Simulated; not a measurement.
A run of the program:

The input input.yaml:

```yaml
crystal:
  lattice:
    - [0.0, 3.03, 3.03]
    - [3.03, 0.0, 3.03]
    - [3.03, 3.03, 0.0]
  atoms:
    - { symbol: La, position: [0.0, 0.0, 0.0] }
    - { symbol: Se, position: [0.5, 0.5, 0.5] }
kpoints:
  mp_grid: { grid: [8, 8, 8] }
scf:
  occupations: { method: fermi_dirac, width: 0.05 }
hamiltonian:
  xc: pbe
  pseudopotentials: { kind: all_electron, lapw: { basis_error: 0.001 } }
output:
  forces: true
  stress: true
relax:
  f_tol: 0.02
  max_steps: 60
  cell: { p_target: 2.0 }
```

Potentials or basis: all-electron LAPW, scalar-relativistic.

Launch:

```bash
$ dft run input.yaml --threads 2 --pin off --max-ram 6144MiB --backend cpu --events-out ev --progress --plain --runs-dir out
```

Hardware: 2 threads of Arm Neoverse V2 (shared host).

Problem. Estimate the wall time of this run.

Solution. Run time: 9.1 s on 2 threads of Arm Neoverse V2, on a shared host, peak memory 0.3 GiB. Counts: scf iterations 18, plane waves 331, k points 29, bands 32, ion steps 4.
